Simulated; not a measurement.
A relaxed cell of HfCl4 is given with its symmetry left out. The cell was found from a structure generator's guess, not taken from experiment.

The calculation used DFT PBE, scalar-relativistic, plane waves, PAW. Cutoff 420 eV, Γ-centred mesh, Gaussian smearing, no spin polarisation.

```
CELL_PARAMETERS angstrom
4.62358 0.00000 0.00000
-2.31179 4.00414 0.00000
0.00000 0.00000 7.45736
ATOMIC_POSITIONS crystal
Hf 0.00000 0.00000 0.50000
Cl 0.33333 0.66667 0.30608
Cl 0.66667 0.33333 0.30608
Cl 0.33333 0.66667 0.69392
Cl 0.66667 0.33333 0.69392
```

The zero of energy is the elements' standard structures at the same level (Cl₂ as a molecule); no fitted shifts are applied.

(1) Find its symmetry and describe it.

(2) What is its formation energy per atom?

(3) Is it a metal?

Answers

(1) P6/mmm (No. 191). Conventional cell: a = 4.624 Å, c = 7.457 Å. Around Hf lie 12 Cl at 3.04 Å; around Cl lie 3 Cl at 2.67 Å, 1 Cl at 2.89 Å and 3 Hf at 3.04 Å.

(2) −0.39 eV/atom.

(3) It can't be told: by band count a gap of 0.02 eV opens on the 12×12×6 mesh, less than the smearing, so the run treats the cell as a metal.

The last run used a 12×12×6 mesh (in the run's order of axes) for its 5-atom cell and Gaussian smearing of 0.10 eV. No dispersion correction is applied, so the spacing and binding between layers, chains or molecules are poorly described. Spin–orbit coupling, which can matter for Hf, is left out. A structure relaxed within its symmetry needn't be a true minimum. Another cell of HfCl4 relaxed alike, in P2/c (a cell as deposited in COD), lies 1.48 eV/atom lower, so this cell isn't the stable form at this level.

Wall-clock times, where recorded: PBE single point (5 atoms), 5.7 s; PBE cell relaxation (3 runs, 5 to 10 atoms), 59 s to 1.8 min each. They ran on one thread of Intel Xeon Platinum 8488C (Sapphire Rapids). Launch command: `dft run input.yaml --threads 1 --pin off --max-ram 2560MiB --backend cpu --events-out ev --progress --plain --runs-dir out`. Each time covers all that its run computed. The hosts were shared with other jobs. The program was a development build.
